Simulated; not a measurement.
# YbMn2Sb2 (P-3m1): further runs

Runs on YbMn2Sb2. Level: PBEsol. Tasks: single point.

Everything below comes from runs of the program. Logs are shortened: lines on timing, memory, paths and dates and some standing lists are left out, and cuts for length are marked.

**1. The crystal as given**

Symmetry: P-3m1, No. 164, trigonal system. The conventional cell has a = 4.522 Å, b = 4.522 Å, c = 7.439 Å, α = 90.00°, β = 90.00°, γ = 120.00°. Yb (site symmetry -3m) has 6 Sb at 3.25 Å as nearest neighbours. Sb (site symmetry 3m) has 4 Mn at 2.68 to 2.76 Å as nearest neighbours. Around Mn (site symmetry 3m) lie 4 Sb at 2.68 to 2.76 Å.

**2. Single point, PBEsol**

The input, input.yaml:

```yaml
crystal:
  lattice:
    - [4.522, 0.0, 0.0]
    - [-2.261, 3.9161668759, 0.0]
    - [0.0, 0.0, 7.439]
  atoms:
    - { symbol: Yb, position: [0.0, 0.0, 0.0] }
    - { symbol: Sb, position: [0.6666666667, 0.3333333333, 0.74] }
    - { symbol: Sb, position: [0.3333333333, 0.6666666667, 0.26] }
    - { symbol: Mn, position: [0.6666666667, 0.3333333333, 0.38] }
    - { symbol: Mn, position: [0.3333333333, 0.6666666667, 0.62] }
hamiltonian:
  xc: pbesol
  pseudopotentials: { kind: paw }
kpoints:
  mp_grid: { grid: [7, 7, 4] }
scf:
  occupations: { method: fermi_dirac, width: 0.05 }
output:
  forces: true
  stress: true
  eigenvalues: true
  write_density: true
  write_potential: true
  elf: true
  volumetric_format: npy
```

Potentials or basis: built-in PAW.

On the command line:

```console
> dft run input.yaml --threads 2 --pin off --max-ram 5632MiB --backend cpu --events-out ev --progress --plain --runs-dir out
```

The program printed:

```text
Warning: RAYON_NUM_THREADS=2 ignored (pool sized by the plan → 2); use --threads N
Engine: dft, aarch64-unknown-linux-gnu
Pseudopotentials: kind: paw
Pseudopotential: Yb, paw, valence charge 24, recommended cutoff 420 eV (normal), Yb.paw
Pseudopotential: Sb, paw, valence charge 15, recommended cutoff 420 eV (normal), Sb.paw
Pseudopotential: Mn, paw, valence charge 15, recommended cutoff 420 eV (normal), Mn.paw
Functional definition: PBEsol
  exchange = pbesol_x
  correlation = pbesol_c
Crystal: 5 atoms, lattice volume = 131.737 Å³
Basis set: ecut = 420 eV, 2563 PW (Γ), exchange–correlation on 64×64×100 points (8 copies of the dense FFT grid, shifted against one another)
Bands: 51, of which v1, the nominal top of the filled ones, is band 42 counted from 1 (41 counted from 0)
Symmetry: 12 space group operations
Space group: P-3m1 (ITA 164), of the structure as read, at distance tolerance 5.1e-5 Å
k-points: 28 of 196
Non-local potential: Yb, projectors of the file, l = 0: 3, l = 1: 2, l = 2: 2, l = 3: 3
Non-local potential: Sb, projectors of the file, l = 0: 2, l = 1: 2, l = 2: 2, l = 3: 2
Non-local potential: Mn, projectors of the file, l = 0: 3, l = 1: 2, l = 2: 3, l = 3: 1
PAW form: soft (Blöchl's): semilocal exchange-correlation on the pseudo side does not see the compensation charge
PAW frozen core: Yb, regenerated for the run's functional, and the local potential with it (the file was generated under x = pbe(κ = 0.804, μ = 0.2195149727645171), c = pbe(β = 0.06672455060314922))
PAW frozen core: Sb, regenerated for the run's functional, and the local potential with it (the file was generated under x = pbe(κ = 0.804, μ = 0.2195149727645171), c = pbe(β = 0.06672455060314922))
PAW frozen core: Mn, regenerated for the run's functional, and the local potential with it (the file was generated under x = pbe(κ = 0.804, μ = 0.2195149727645171), c = pbe(β = 0.06672455060314922))
PAW one-centre angular grid: Yb, 590 points (default); XC on 64 Gauss nodes
PAW one-centre angular grid: Sb, 590 points (default); XC on 64 Gauss nodes
PAW one-centre angular grid: Mn, 590 points (default); XC on 64 Gauss nodes
Initial density: superposition of atomic densities (neutral atoms: chi_scale 0, normalization atom), corrected by the library's trained network
Initial wavefunctions: pseudopotential atomic-orbital guess
Functional: x = pbesol(κ = 0.804, μ = 0.12345679012345678), c = pbesol(β = 0.046)
SCF iter   1: F=—  HF=-34228.111787 eV  |F-HF|=—  |Δ(HF+E_count)|=         —  Δρ=2.25e-2  dr2=8.80e-1  ethr=1.77e-3  ⟨swp⟩=7.4  Hψ=5914  notcnv=0
preconditioner: auto → LDOS  [metal: Δε(μ)=0.021 eV  Ē_g=3.894 eV  σ=0.050 eV  W_gap=0.11  n_scr=34 (ndim 8)  ℏωp=20.5 eV  f_vac=0.026  D(μ)=13.25/eV (n_scr^D=160)  β→1.0]
SCF iter   2: F=—  HF=-34228.480882 eV  |F-HF|=—  |Δ(HF+E_count)|=   3.69e-1  Δρ=2.24e-1  dr2=8.60e1  ethr=1.05e-3  ⟨swp⟩=3.0  Hψ=2818  notcnv=0  defer=15  recentre
SCF iter   3: F=—  HF=-34228.102387 eV  |F-HF|=—  |Δ(HF+E_count)|=   3.78e-1  Δρ=2.08e-2  dr2=7.74e-1  ethr=1.05e-3  ⟨swp⟩=2.8  Hψ=2103  notcnv=0  defer=15
SCF iter   4: F=—  HF=-34228.086789 eV  |F-HF|=—  |Δ(HF+E_count)|=   1.56e-2  Δρ=1.69e-2  dr2=5.20e-1  ethr=9.21e-4  ⟨swp⟩=1.1  Hψ=1660  notcnv=0
SCF iter   5: F=—  HF=-34228.071334 eV  |F-HF|=—  |Δ(HF+E_count)|=   1.55e-2  Δρ=1.12e-2  dr2=2.33e-1  ethr=6.19e-4  ⟨swp⟩=2.0  Hψ=1778  notcnv=0  defer=5
SCF iter   6: F=—  HF=-34228.064842 eV  |F-HF|=—  |Δ(HF+E_count)|=   6.49e-3  Δρ=6.54e-3  dr2=8.18e-2  ethr=2.78e-4  ⟨swp⟩=1.1  Hψ=1420  notcnv=0  defer=10
SCF iter   7: F=—  HF=-34228.062813 eV  |F-HF|=—  |Δ(HF+E_count)|=   2.03e-3  Δρ=3.65e-3  dr2=2.61e-2  ethr=9.74e-5  ⟨swp⟩=1.4  Hψ=1452  notcnv=0  defer=9
SCF iter   8: F=—  HF=-34228.062215 eV  |F-HF|=—  |Δ(HF+E_count)|=   5.98e-4  Δρ=1.81e-3  dr2=6.99e-3  ethr=3.10e-5  ⟨swp⟩=1.2  Hψ=1434  notcnv=0  defer=9
SCF iter   9: F=—  HF=-34228.062232 eV  |F-HF|=—  |Δ(HF+E_count)|=   1.65e-5  Δρ=2.58e-3  dr2=1.13e-2  ethr=8.32e-6  ⟨swp⟩=1.5  Hψ=1507  notcnv=0  defer=9
SCF iter  10: F=—  HF=-34228.062006 eV  |F-HF|=—  |Δ(HF+E_count)|=   2.26e-4  Δρ=3.15e-4  dr2=1.26e-4  ethr=8.32e-6  ⟨swp⟩=1.2  Hψ=1420  notcnv=0  defer=9
SCF iter  11: F=—  HF=-34228.062038 eV  |F-HF|=—  |Δ(HF+E_count)|=   3.28e-5  Δρ=1.06e-3  dr2=1.80e-3  ethr=1.50e-7  ⟨swp⟩=2.0  Hψ=2448  notcnv=0  defer=9
SCF iter  12: F=—  HF=-34228.062026 eV  |F-HF|=—  |Δ(HF+E_count)|=   1.21e-5  Δρ=8.45e-4  dr2=1.19e-3  ethr=1.50e-7  ⟨swp⟩=1.0  Hψ=1413  notcnv=0  defer=9
SCF iter  13: F=—  HF=-34228.061997 eV  |F-HF|=—  |Δ(HF+E_count)|=   2.96e-5  Δρ=2.82e-4  dr2=1.35e-4  ethr=1.50e-7  ⟨swp⟩=1.0  Hψ=1414  notcnv=0  defer=9
SCF iter  14: F=—  HF=-34228.061992 eV  |F-HF|=—  |Δ(HF+E_count)|=   4.37e-6  Δρ=1.42e-5  dr2=4.01e-7  ethr=1.50e-7  ⟨swp⟩=1.0  Hψ=1413  notcnv=0  defer=9
SCF iter  15: F=—  HF=-34228.061989 eV  |F-HF|=—  |Δ(HF+E_count)|=   3.34e-6  Δρ=7.30e-6  dr2=7.26e-8  ethr=1.19e-10  ⟨swp⟩=10.5  Hψ=12778  notcnv=0
SCF iter  16: F=—  HF=-34228.061989 eV  |F-HF|=—  |Δ(HF+E_count)|=   9.98e-9  Δρ=1.69e-5  dr2=4.84e-7  ethr=8.64e-11  ⟨swp⟩=2.0  Hψ=1628  notcnv=0  recentre
SCF iter  17: F=-34228.061989 eV  HF=-34228.061989 eV  |F-HF|=4.99e-8  |Δ(HF+E_count)|=   1.31e-8  Δρ=5.03e-6  dr2=3.91e-8  ethr=8.64e-11  ⟨swp⟩=7.5  Hψ=10315  notcnv=0
SCF 1 converged in 17 iterations: F = -34228.061989 eV  dr2 = 3.91e-8
SCF converged after 17 iterations
Free energy (F): -34228.061989 eV
Harris-Foulkes:  -34228.061989 eV  (|F-HF|=4.99e-8)
Internal energy: -34227.939913 eV  (E = F + TS)
E sigma→0 (E₀):  -34228.000951 eV
Entropy (-TS):   -0.122076 eV (-24.415 meV/atom)
Fermi energy:    9.864060 eV
--- Per-component energies (eV) ---
  E_band       = -944.757658
  E_kinetic    = 1373.592001
  E_local      = -14295.409397  (includes V_loc(G=0)·N_el)
  E_nonlocal   = 1777.971902
  E_hartree    = 6180.122044
  E_xc         = -655.873349
  E_vxc        = -677.255131  (∫ρ·V_xc dr)
  E_paw        = -18784.614886  (= ΣΔE_a)
  E_vpaw       = -1483.889369  (= ΣTr[D̂ρ^β])
  E_aug_tail   = -0.000021  (compensation charges beyond the density's cutoff)
  E_ewald      = -9825.860417
  E_core_change = 2.132209  (= ΣΔE_core)
  E_smearing   = -0.122076  (= −TS)
  E_closure    = -0.000000  (closes the sum)
  Σ components = -34228.061989   (vs F -34228.061989, Δ=0.00e0)
--- Forces (eV/Å), atoms counted from 1 ---
  atom   1  Yb    -0.00000000     0.00000000     0.00000000
  atom   2  Sb     0.00000000    -0.00000000    -1.35893737
  atom   3  Sb    -0.00000000     0.00000000     1.35893737
  atom   4  Mn    -0.00000000    -0.00000000     0.60209929
  atom   5  Mn    -0.00000000     0.00000000    -0.60209929
  max |Σ_I F_I| component: 2.31e-17 eV/Å
--- Stress (GPa, compression-positive) ---
      -14.490401       0.000000       0.000000
        0.000000     -14.490401       0.000000
        0.000000       0.000000     -13.819363
  P = ⅓ Tr σ = -14.2667 GPa (-142.667 kbar)
--- Band table (eV; the first three rows and the last of 28) ---
  k-point 0: bands = ["-68.6305", "-68.6274", "-41.6722", "-37.5743", "-37.5743", "-37.5609", "-37.5609", "-37.4487", "-37.4367", "-18.4957", "-18.4957", "-18.4951", "-18.4951", "-18.4941", "-18.4933", "-18.4705", "-18.4705", "-18.4697", "-18.4697", "-14.0209", "-14.0098", "-14.0098", "-0.2198", "0.8513", "5.5351", "7.8313", "7.8313", "7.8688", "7.8688", "7.9532", "9.1900", "9.1900", "9.4868", "9.5070", "9.5070", "9.5447", "9.5447", "9.5707", "9.5740", "9.8143", "9.9817", "9.9817", "10.8476", "10.8476", "11.8061", "12.0606", "12.1579", "12.1579", "12.3378", "12.8188", "12.8188"]
  k-point 1: bands = ["-68.6305", "-68.6274", "-41.6722", "-37.5743", "-37.5743", "-37.5609", "-37.5609", "-37.4487", "-37.4367", "-18.4963", "-18.4963", "-18.4945", "-18.4945", "-18.4942", "-18.4932", "-18.4704", "-18.4704", "-18.4698", "-18.4698", "-14.0209", "-14.0098", "-14.0098", "-0.0976", "0.6541", "5.8758", "7.6678", "7.7179", "7.7179", "7.9844", "7.9844", "9.2240", "9.2240", "9.4902", "9.5373", "9.5373", "9.5601", "9.5601", "9.5707", "9.5782", "9.8165", "9.9213", "9.9213", "10.8695", "10.8695", "10.9849", "11.8569", "11.8569", "12.3352", "12.9219", "12.9434", "12.9434"]
  k-point 2: bands = ["-68.6305", "-68.6274", "-41.6722", "-37.5743", "-37.5743", "-37.5609", "-37.5609", "-37.4487", "-37.4367", "-18.4966", "-18.4966", "-18.4943", "-18.4942", "-18.4942", "-18.4931", "-18.4704", "-18.4704", "-18.4699", "-18.4699", "-14.0210", "-14.0098", "-14.0098", "0.1724", "0.3141", "6.4189", "7.1574", "7.6652", "7.6652", "8.0394", "8.0394", "9.2537", "9.2537", "9.4977", "9.5566", "9.5566", "9.5707", "9.5943", "9.6115", "9.6115", "9.8210", "9.8454", "9.8454", "10.6746", "10.8960", "10.8960", "11.6292", "11.6292", "12.4015", "12.8796", "12.9753", "12.9753"]
  k-point 27: bands = ["-68.6292", "-68.6287", "-41.6717", "-37.5762", "-37.5699", "-37.5669", "-37.5593", "-37.4432", "-37.4410", "-18.4971", "-18.4962", "-18.4960", "-18.4941", "-18.4918", "-18.4918", "-18.4700", "-18.4697", "-18.4693", "-18.4692", "-14.0411", "-14.0307", "-14.0092", "0.9111", "1.0236", "6.0190", "6.1264", "6.8834", "7.2741", "7.9484", "8.0506", "9.0228", "9.1096", "9.2798", "9.4234", "9.5270", "9.5296", "9.5353", "9.5508", "9.5508", "9.5552", "9.5757", "9.6647", "9.8326", "9.9564", "10.4243", "10.7077", "10.8030", "12.8711", "12.9795", "13.7990", "14.1622"]
```

Run time: 14 s. Hardware: 2 threads of Arm Neoverse V1, shared host; peak memory 0.52 GiB.

Results:

```
Free energy            : -34228.0620 eV
Pressure               : -14.3 GPa
Largest force          : 1.359 eV/Å
Band gap on the k mesh : none (metal or under the smearing width)
```

Forces on the atoms (eV/Å):
```
Yb   0.000  0.000  0.000
Sb   0.000  0.000 -1.359
Sb   0.000  0.000  1.359
Mn   0.000  0.000  0.602
Mn   0.000  0.000 -0.602
```

Levels at points of the mesh, in eV from the Fermi level:
| k point | band 40 | band 41 | band 42 | band 43 | band 44 | band 45 |
| --- | --- | --- | --- | --- | --- | --- |
| (0.00, 0.00, 0.00) | -0.05 | 0.12 | 0.12 | 0.98 | 0.98 | 1.94 |
| (0.00, 0.00, -0.50) | -0.04 | -0.02 | -0.02 | 0.81 | 1.03 | 1.03 |

Caveat: without U or exact exchange the f levels are misplaced, which can close gaps and shift moments and volumes; the PAW data sets come from PBE, with cores solved anew for the run's functional, which leaves a small shift of forces and pressure; forces of over 1 eV/Å show positions far from the minimum, so gaps and moduli don't describe the material at rest. Spin polarisation is off, so any magnetic state and its effect on volume and gap are missing.

**3. Single point, PBEsol, collinear spin, ferromagnetic start**

The input, input.yaml:

```yaml
crystal:
  lattice:
    - [4.522, 0.0, 0.0]
    - [-2.261, 3.9161668759, 0.0]
    - [0.0, 0.0, 7.439]
  atoms:
    - { symbol: Yb, position: [0.0, 0.0, 0.0], spin: 1.0 }
    - { symbol: Sb, position: [0.6666666667, 0.3333333333, 0.74] }
    - { symbol: Sb, position: [0.3333333333, 0.6666666667, 0.26] }
    - { symbol: Mn, position: [0.6666666667, 0.3333333333, 0.38], spin: 4.0 }
    - { symbol: Mn, position: [0.3333333333, 0.6666666667, 0.62], spin: 4.0 }
hamiltonian:
  xc: pbesol
  pseudopotentials: { kind: paw }
magnetization:
  spin_polarized: true
kpoints:
  mp_grid: { grid: [7, 7, 4] }
scf:
  occupations: { method: fermi_dirac, width: 0.05 }
output:
  forces: true
  stress: true
  eigenvalues: true
  write_density: true
  write_potential: true
  elf: true
  volumetric_format: npy
```

Potentials or basis: built-in PAW.

On the command line:

```console
> dft run input.yaml --threads 2 --pin off --max-ram 5632MiB --backend cpu --events-out ev --progress --plain --runs-dir out
```

Wall time 39 s (2 threads of Arm Neoverse V1, shared host); peak memory 0.66 GiB.

It converged, with:

```yaml
Free_energy: -34230.3850 eV
Pressure: -4.1 GPa
Largest_force: 0.395 eV/Å
Band_gap_on_the_k_mesh: none (metal or under the smearing width)
Net_moment: 8.51 μB per cell
Absolute_moment: 8.75 μB per cell
Site_moments: Yb +0.03; Sb -0.02; Mn +3.87 μB
```

Forces in eV/Å, atoms in the order of the input:
```
Yb   0.000  0.000  0.000
Sb   0.000  0.000  0.395
Sb   0.000  0.000 -0.395
Mn   0.000  0.000 -0.241
Mn   0.000  0.000  0.241
```

Stress tensor (GPa, compression positive):
```
-4.72  0.00  0.00
 0.00 -4.72  0.00
 0.00  0.00 -2.75
```

Levels at points of the mesh, in eV from the Fermi level:
Spin up:
```csv
k point,band 42,band 43,band 44,band 45,band 46,band 47,band 48,band 49,band 50,band 51
"(0.00, 0.00, 0.00)",-0.34,-0.34,-0.33,1.18,1.33,1.33,1.65,2.02,2.04,2.53
"(0.00, 0.00, -0.50)",-0.33,-0.32,0.08,0.08,0.51,0.51,1.70,2.31,2.62,2.62
```
Spin down:
| k point | band 34 | band 35 | band 36 | band 37 | band 38 | band 39 | band 40 | band 41 |
| --- | --- | --- | --- | --- | --- | --- | --- | --- |
| (0.00, 0.00, 0.00) | -0.35 | -0.35 | -0.34 | -0.32 | 0.13 | 0.13 | 0.94 | 1.17 |
| (0.00, 0.00, -0.50) | -0.35 | -0.35 | -0.34 | -0.33 | 0.41 | 0.41 | 0.90 | 0.90 |

Caveat: the magnetic or orbital state may not be the lowest; spin-orbit coupling is left out, which moves the levels of the heavy elements; without U or exact exchange the f levels are misplaced, which can close gaps and shift moments and volumes; only a ferromagnetic start was run, and an antiferromagnetic order may lie lower in energy; the PAW data sets come from PBE, with cores solved anew for the run's functional, which leaves a small shift of forces and pressure. The state reached can hang on the start; a lower one may exist.

**4. Single point, PBEsol, collinear spin, antiferromagnetic start**

input.yaml: that of step 3 with these lines changed.

```diff
@@ -9,3 +9,3 @@
     - { symbol: Sb, position: [0.3333333333, 0.6666666667, 0.26] }
-    - { symbol: Mn, position: [0.6666666667, 0.3333333333, 0.38], spin: 4.0 }
+    - { symbol: Mn, position: [0.6666666667, 0.3333333333, 0.38], spin: -4.0 }
     - { symbol: Mn, position: [0.3333333333, 0.6666666667, 0.62], spin: 4.0 }
@@ -24,5 +24 @@
   eigenvalues: true
-  write_density: true
-  write_potential: true
-  elf: true
-  volumetric_format: npy
```

On the command line:

```console
> dft run input.yaml --threads 2 --pin off --max-ram 5632MiB --backend cpu --events-out ev --progress --plain --runs-dir out
```

Wall time 57 s (2 threads of Arm Neoverse V1, shared host); peak memory 0.64 GiB.

It converged, with:

```
Free energy            : -34230.9528 eV
Pressure               : -5.0 GPa
Largest force          : 0.099 eV/Å
Band gap on the k mesh : none (metal or under the smearing width)
Net moment             : 0.00 μB per cell
Absolute moment        : 8.60 μB per cell
Site moments           : Yb -0.00; Sb -0.00, +0.00; Mn -3.83, +3.83 μB
```

Forces in eV/Å, atoms in the order of the input:
```
Yb   0.000  0.000  0.000
Sb   0.000  0.000  0.081
Sb   0.000  0.000 -0.081
Mn   0.000  0.000  0.099
Mn   0.000  0.000 -0.099
```

Stress tensor (GPa, compression positive):
```
-4.89  0.00  0.00
 0.00 -4.89  0.00
 0.00  0.00 -5.22
```

Levels at points of the mesh, in eV from the Fermi level:
Spin up:
```csv
k point,band 38,band 39,band 40,band 41,band 42,band 43,band 44,band 45,band 46,band 47
"(0.00, 0.00, 0.00)",-0.32,-0.28,-0.23,0.12,0.12,0.68,0.68,1.50,1.79,2.15
"(0.00, 0.00, -0.50)",-0.33,-0.28,-0.28,-0.15,-0.15,0.83,0.83,0.95,1.84,1.84
```
Spin down:
| k point | band 38 | band 39 | band 40 | band 41 | band 42 | band 43 | band 44 | band 45 | band 46 | band 47 |
| --- | --- | --- | --- | --- | --- | --- | --- | --- | --- | --- |
| (0.00, 0.00, 0.00) | -0.32 | -0.28 | -0.23 | 0.12 | 0.12 | 0.68 | 0.68 | 1.50 | 1.79 | 2.15 |
| (0.00, 0.00, -0.50) | -0.33 | -0.28 | -0.28 | -0.15 | -0.15 | 0.83 | 0.83 | 0.95 | 1.84 | 1.84 |

Caveat: spin-orbit coupling is left out, which moves the levels of the heavy elements; without U or exact exchange the f levels are misplaced, which can close gaps and shift moments and volumes; the PAW data sets come from PBE, with cores solved anew for the run's functional, which leaves a small shift of forces and pressure. The state reached can hang on the start; a lower one may exist.

**5. Single point, PBEsol, collinear spin, ferrimagnetic start**

input.yaml: that of step 4 with these lines changed.

```diff
@@ -9,3 +9,3 @@
     - { symbol: Sb, position: [0.3333333333, 0.6666666667, 0.26] }
-    - { symbol: Mn, position: [0.6666666667, 0.3333333333, 0.38], spin: -4.0 }
+    - { symbol: Mn, position: [0.6666666667, 0.3333333333, 0.38], spin: -2.0 }
     - { symbol: Mn, position: [0.3333333333, 0.6666666667, 0.62], spin: 4.0 }
```

On the command line:

```console
> dft run input.yaml --threads 2 --pin off --max-ram 5632MiB --backend cpu --events-out ev --progress --plain --runs-dir out
```

It took 56 s on 2 threads of Arm Neoverse V1, shared host; peak memory 0.63 GiB.

The run converged. Its results:

```yaml
Free_energy: -34230.9528 eV
Pressure: -5.0 GPa
Largest_force: 0.099 eV/Å
Band_gap_on_the_k_mesh: none (metal or under the smearing width)
Net_moment: 0.00 μB per cell
Absolute_moment: 8.60 μB per cell
Site_moments: Yb +0.00; Sb -0.00, +0.00; Mn -3.83, +3.83 μB
```

Forces in eV/Å, atoms in the order of the input:
```
Yb   0.000  0.000  0.000
Sb   0.000  0.000  0.081
Sb   0.000  0.000 -0.081
Mn   0.000  0.000  0.099
Mn   0.000  0.000 -0.099
```

Stress tensor (GPa, compression positive):
```
-4.89  0.00  0.00
 0.00 -4.89  0.00
 0.00  0.00 -5.22
```

Levels at points of the mesh, in eV from the Fermi level:
Spin up:
| k point | band 40 | band 41 | band 42 | band 43 | band 44 | band 45 |
| --- | --- | --- | --- | --- | --- | --- |
| (0.00, 0.00, 0.00) | -0.23 | 0.12 | 0.12 | 0.68 | 0.68 | 1.51 |
| (0.00, 0.00, -0.50) | -0.28 | -0.15 | -0.15 | 0.84 | 0.84 | 0.95 |
Spin down:
| k point | band 39 | band 40 | band 41 | band 42 | band 43 | band 44 | band 45 | band 46 |
| --- | --- | --- | --- | --- | --- | --- | --- | --- |
| (0.00, 0.00, 0.00) | -0.28 | -0.23 | 0.12 | 0.12 | 0.68 | 0.68 | 1.51 | 1.79 |
| (0.00, 0.00, -0.50) | -0.28 | -0.28 | -0.15 | -0.15 | 0.83 | 0.83 | 0.95 | 1.84 |

Caveat: spin-orbit coupling is left out, which moves the levels of the heavy elements; without U or exact exchange the f levels are misplaced, which can close gaps and shift moments and volumes; the PAW data sets come from PBE, with cores solved anew for the run's functional, which leaves a small shift of forces and pressure. The state reached can hang on the start; a lower one may exist.

**6. Overview**

| spin | gap on the mesh (eV) | pressure (GPa) | moment (μB) | largest force (eV/Å) |
| --- | --- | --- | --- | --- |
| off | none | -14.3 | - | 1.36 |
| collinear, antiferromagnetic start | none | -5.0 | 0.00 | 0.10 |
| collinear, ferrimagnetic start | none | -5.0 | 0.00 | 0.10 |

Alike in all rows: task single point; level PBEsol; potentials or basis built-in PAW; cell as given; k mesh 7 × 7 × 4; cutoff (eV) 420; smearing fermi-dirac 0.05 eV.

Every run on the cell as given and a fine mesh finds a metal.

Caveats: without U or exact exchange the f levels are misplaced, which can close gaps and shift moments and volumes; the PAW data sets come from PBE, with cores solved anew for the run's functional, which leaves a small shift of forces and pressure; spin-orbit coupling is left out, which moves the levels of the heavy elements (some runs); forces of over 1 eV/Å show positions far from the minimum, so gaps and moduli don't describe the material at rest (some runs).

Total energies depend on the potentials used, so only differences within one code and one set of settings carry meaning.
